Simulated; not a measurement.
Computed with an electronic-structure code, DFT PBE, scalar-relativistic, plane waves, PAW.

Structure of NaCoO$_{2}$:

```
CELL_PARAMETERS angstrom
1.46353 0.84497 5.19830
-1.46353 0.84497 5.19830
0.00000 -1.68994 5.19830
ATOMIC_POSITIONS crystal
Na 0.00000 0.00000 0.00000
Co 0.50000 0.50000 0.50000
O 0.22933 0.22933 0.22933
O 0.77067 0.77067 0.77067
```

Cutoff 420 eV; k points 12×12×12 on the computed 4-atom cell (Γ-centred); Gaussian smearing, width 0.02 eV; no spin polarisation.

Levels along Γ–T–H2 | H0–L–Γ–S0 | S2–F–Γ, in eV from a zero inside the gap, sorted by energy at each point. Points in fractions of the primitive reciprocal vectors: Γ (0.000 0.000 0.000), T (0.500 0.500 0.500), H2 (0.816 0.184 0.500), H0 (0.500 -0.184 0.184), L (0.500 0.000 0.000), S0 (0.342 -0.342 0.000), S2 (0.658 0.000 0.342), F (0.500 0.000 0.500).
```
point k (1/Å, with 2π) band 16  band 17  band 18  band 19  band 20  band 21  band 22
    Γ             0.000    -2.62    -1.61    -1.61    -0.64     1.53     1.53     3.17
    -             0.302    -2.64    -1.61    -1.61    -0.58     1.55     1.55     3.87
    T             0.604    -2.67    -1.60    -1.60    -0.54     1.57     1.57     4.91
    -             1.282    -2.96    -1.25    -0.93    -0.63     0.62     1.18     5.97
   H2             1.960    -4.15    -1.41    -0.82    -0.74     0.94     1.00     8.13
   H0             1.960    -4.15    -1.41    -0.82    -0.74     0.94     1.00     8.13
    -             2.355    -4.03    -1.34    -0.97    -0.74     0.97     1.07     8.18
    L             2.751    -3.87    -1.45    -1.13    -0.85     0.96     1.45     8.01
    -             3.379    -2.77    -1.30    -0.97    -0.59     0.64     1.35     5.27
    Γ             4.006    -2.62    -1.61    -1.61    -0.64     1.53     1.53     3.17
    -             4.741    -2.91    -1.21    -0.76    -0.73     0.90     0.98     5.71
   S0             5.475    -4.22    -1.41    -0.79    -0.76     0.94     0.99     8.24
   S2             5.475    -4.22    -1.41    -0.79    -0.76     0.94     0.99     8.24
    -             5.814    -3.71    -1.40    -1.02    -0.79     1.05     1.18     7.26
    F             6.153    -3.57    -1.56    -1.13    -0.86     1.08     1.46     6.69
    -             6.805    -2.83    -1.33    -0.97    -0.64     0.82     1.36     5.10
    Γ             7.456    -2.62    -1.61    -1.61    -0.64     1.53     1.53     3.17
```

A ferromagnetic start lost its moments in a first run, so spin was left out; other magnetic orders weren't tried.

Cost: 1 run of about 0.84 core-minutes, on Arm Neoverse V2 (shared hosts).